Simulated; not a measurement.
## Al: the effect of target pressure

The system is Al.

```xyz
4
Lattice="2.8271 0.0000 0.0000 -1.4135 2.4483 0.0000 0.0000 0.0000 9.1860" Properties=species:S:1:pos:R:3 pbc="T T T"
Al    1.4135    0.8161    6.8895
Al    0.0000    0.0000    4.5930
Al    0.0000    1.6322    2.2965
Al    0.0000    0.0000    0.0000
```

This isn't the form of Al at room conditions, which is fcc.

Alike in all runs:

```yaml
Program: an electronic-structure code
Task: relaxation of cell and atoms
Functional: PBEsol
Potentials_or_basis: built-in PAW
Cutoff: "420 eV (not typed: the program's choice for these potentials)"
k_mesh: 11 × 11 × 3
Occupations: fermi-dirac, width 0.05 eV
Spin: no spin polarisation
```

Each run relaxes the cell or the atoms first.

```tsv
target pressure	relaxed volume (Å³/atom)
0 GPa	16.26
2 GPa	?
5 GPa	15.40
10 GPa	14.72
20 GPa	13.71
30 GPa	12.96
```

Q: What does the run with target pressure 2 GPa give?

A: Relaxed volume 15.89 Å³/atom.

Worked out: In Murnaghan's law V^(-B') rises as a straight line in P. The other rows fit best with B' = 3.9, V0 = 16.26 Å³/atom and B0 = 82 GPa, which gives 15.89 Å³/atom at 2 GPa, against the run's 15.89.

Caveats: the plane-wave basis is chosen anew once the cell has moved, so the energies of steps on either side of that aren't comparable; the PAW data sets come from PBE, with cores solved anew for the run's functional, which leaves a small shift of forces and pressure; the volume moved by over 15 % (some runs).

Timing: 6 timed runs behind this (PBEsol cell relaxation; inputs of 4 atoms) needed 4 to 6.8 s of wall time each (median 5.6 s), on 2 threads of Arm Neoverse V1. Launch command: `dft run input.yaml --threads 2 --pin off --max-ram 5632MiB --backend cpu --events-out ev --progress --plain --runs-dir out`. The hosts were shared, so the times are rough. The program was a development build.
